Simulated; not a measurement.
## Random displacements in AlGaN$_{2}$

Computed with DFT LDA, scalar-relativistic, plane waves, PAW. Settings: plane waves to 420 eV, k-mesh 12×12×6 (Γ-centred), Gaussian smearing 0.05 eV. No spin polarisation. Energies are free energies at this smearing, counted from the undisturbed cell; pressure is positive in compression.

Reference structure (as given, not relaxed at this level, and it needn't be the usual structure):

```
Al Ga N
1.0
     3.14528    0.00000    0.00000
    -1.57264    2.72389    0.00000
     0.00000    0.00000    5.09689
Al Ga N
1 1 2
Direct
  0.00000 0.00000 0.99926
  0.66667 0.33333 0.49717
  0.66667 0.33333 0.11180
  0.00000 0.00000 0.62816
```

After a displacement of all atoms with no net shift, the run gives ΔE = 606.4 meV/atom; stress (xx, yy, zz, yz, xz, xy; compression positive) (-11.17, 22.69, 31.89, -5.69, 0.76, 0.25) GPa; gap on the mesh 1.45 eV.

```tsv
atom	Fx (eV/Å)	Fy	Fz
Al1	0.390	6.622	-4.942
Ga2	0.453	-1.612	9.812
N3	0.018	-6.326	-5.754
N4	-0.861	1.316	0.884
```

Question: Which displacements (Å, in the unstrained cell) and strain were applied?

Answer:
```
atom ux uy uz
 Al1  -0.09  -0.20   0.13
 Ga2  -0.03   0.15  -0.21
  N3  -0.02   0.08   0.11
  N4   0.13  -0.03  -0.04
```
The cell is not strained.

Cost: 1 run of about 0.26 core-minutes, on Oxide Virtual Turin-like Processor (Zen 5) (shared hosts).